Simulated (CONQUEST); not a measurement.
The system is SiC (Moissanite 3C).

```
Si C
1.0
     3.08157    0.00000    0.00000
     0.00000    3.08157    0.00000
     0.00000    0.00000    4.35800
Si C
2 2
Direct
  0.00000 0.00000 0.00000
  0.50000 0.50000 0.50000
  0.00000 0.50000 0.25000
  0.50000 0.00000 0.75000
```

- Program: CONQUEST 1.3
- Task: single point
- Functional: PBE
- Potentials or basis: PseudoDojo NC PBE, DZP, grid cutoff 120 Ha
- k mesh: 9 × 9 × 6
- Occupations: fermi-dirac, width 0.05 eV
- Spin: no spin polarisation

On this cell: pressure 5.8 GPa; largest force zero by symmetry; band gap on the k mesh 1.32 eV.

The same run follows on a disturbed copy (atoms moved at random, drawn with an rms of 0.05 Å):

```
CELL_PARAMETERS angstrom
3.08157 0.00000 0.00000
0.00000 3.08157 0.00000
0.00000 0.00000 4.35800
ATOMIC_POSITIONS crystal
Si 0.49646 0.52373 0.49926
Si 0.99646 0.02373 0.99926
C 0.00593 0.51903 0.26403
C 0.50593 0.01903 0.76403
```

Question: What does the disturbed cell give?

Answer: The energy moves by +26.9 meV/atom; pressure 6.6 GPa; largest force 1.520 eV/Å; band gap on the k mesh 0.99 eV.

Forces in eV/Å, atoms in the order of the input:
```
Si   0.733 -0.224  1.312
Si   0.733 -0.224  1.312
C   -0.735  0.221 -1.312
C   -0.735  0.221 -1.312
```

Caveats: the box holds several primitive cells, so bands are folded and the points are those of the box's own zone; an odd mesh through Γ misses points on the zone boundary, where band edges often lie; the basis of atomic orbitals isn't converged, which shifts pressures, moduli and gaps; the run breaks the cell's symmetry a little (some runs).

Timing: of two timed runs behind this (PBE single point), the shorter took 92 s of wall time and the longer 1.7 min, on one thread of Intel Xeon Platinum 8375C (Ice Lake). Launch command: `Conquest`. The hosts were shared with other jobs.
